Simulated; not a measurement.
YbP:

```
CELL_PARAMETERS angstrom
0.00000 2.77575 2.77575
2.77575 0.00000 2.77575
2.77575 2.77575 0.00000
ATOMIC_POSITIONS crystal
Yb 0.50000 0.50000 0.50000
P 0.00000 0.00000 0.00000
```

- Program: an electronic-structure code
- Task: relaxation of cell and atoms
- Functional: revPBE
- Potentials or basis: built-in PAW
- Cutoff: 420 eV (not typed: the program's choice for these potentials)
- k mesh: 8 × 8 × 8
- Occupations: fermi-dirac, width 0.05 eV
- Spin: collinear spin, ferromagnetic start
- Starting moments: [1.0, 0.0] μB

At the start: volume 21.39 Å³/atom.

Problem. How do energy, volume and symmetry change on relaxing?

Solution. It ends after 5 steps and the volume is 22.74 Å³/atom (+6.3 %); space group Fm-3m (No. 225, to 0.05 Å); moment 0.00 μB per cell.

Step by step:
| step | energy change (eV) | largest force (eV/Å) | volume (Å³) |
| --- | --- | --- | --- |
| 1 | 0.0000 | 0.0000 | 42.77 |
| 2 | -0.0230 | 0.0000 | 47.19 |
| 3 | -0.0345 | 0.0000 | 45.64 |
| 4 | -0.0346 | 0.0000 | 45.49 |
| 5 | -0.0349 | 0.0000 | 45.49 |

Final structure:
```xyz
2
Lattice="0.0000 2.8333 2.8333 2.8333 0.0000 2.8333 2.8333 2.8333 0.0000" Properties=species:S:1:pos:R:3 pbc="T T T"
Yb    2.8333    2.8333    2.8333
P     0.0000    0.0000    0.0000
```

Caveat: the plane-wave basis is chosen anew once the cell has moved, so the energies of steps on either side of that aren't comparable; without U or exact exchange the f levels are misplaced, which can close gaps and shift moments and volumes; the PAW data sets come from PBE, with cores solved anew for the run's functional, which leaves a small shift of forces and pressure; the starting moments weren't kept.

Time and hardware: the revPBE cell relaxation behind this (2 atoms in its input) needed 18 s of wall time on 2 threads of Arm Neoverse V1, with a peak memory of 0.36 GiB. Command: `dft run input.yaml --threads 2 --pin off --max-ram 5632MiB --backend cpu --events-out ev --progress --plain --runs-dir out`. The host was shared, so the time is rough. The program was a development build.
